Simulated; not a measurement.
**A point defect in BN**

These are results of an electronic-structure code, DFT PBE+D3(BJ), scalar-relativistic, plane waves, PAW, not measurements. Run with 420 eV cutoff, 3×3×3 k-mesh, Gaussian smearing of 0.01 eV, collinear spin.

Host crystal, relaxed:

```yaml
crystal:
  lattice:
    - [1.25306, 0.72345, 3.29488]
    - [-1.25306, 0.72345, 3.29488]
    - [0.00000, -1.44691, 3.29488]
  atoms:
    - { symbol: B, position: [0.99970, 0.99970, 0.99970] }
    - { symbol: N, position: [0.33274, 0.33274, 0.33274] }
```

Supercell of 48 atoms, rows in host cell vectors: -3 2 2; -3 3 -1; -3 -1 3. Atoms relax at the host's cell, keeping the symmetry that the supercell leaves at the site. The cell is small, so energies carry finite-size errors of tenths of an eV. The host's Kohn–Sham gap is 4.16 eV. Atoms are taken from and returned to the elements' standard states.

Starting moments were lost in some runs.

The defect is an interstitial at (0.438, 0.500, 0.625) of the host cell.

| charge | E_f at the valence band top (eV) | moment (μB) | largest move (Å) | atoms near the site |
| --- | --- | --- | --- | --- |
| 0 | 4.64 | 1.00 | 0.48 | 1 B at 2.04 Å, 1 N at 2.04 Å, 2 B at 2.21 Å, 2 N at 2.37 Å, 2 B at 2.63 Å |

(1) Which element is it? Judge by the nearest distance in charge 0 and covalent radii.
A. Sc
B. Mo
C. K
D. Cu
E. C

Results:

(1) D. The nearest neighbour is B at 2.04 Å, and the summed covalent radii with B are 1.60 Å for C, 2.16 Å for Cu, 2.87 Å for K, 2.38 Å for Mo, 2.54 Å for Sc, so Cu fits best. Bonds can miss such sums by a tenth of an ångström or more.

Wall-clock times, where recorded: PBE+D3(BJ) single point (48 atoms), 27 s; PBE+D3(BJ) relaxation (49 atoms), 26 min. They ran on 4 threads of Arm Neoverse V2. Launch command: `dft run input.yaml --threads 4 --pin off --max-ram 8192MiB --backend cpu --events-out ev --progress --plain --runs-dir out`. Each time covers all that its run computed. The machines were shared, and the program was a development build.
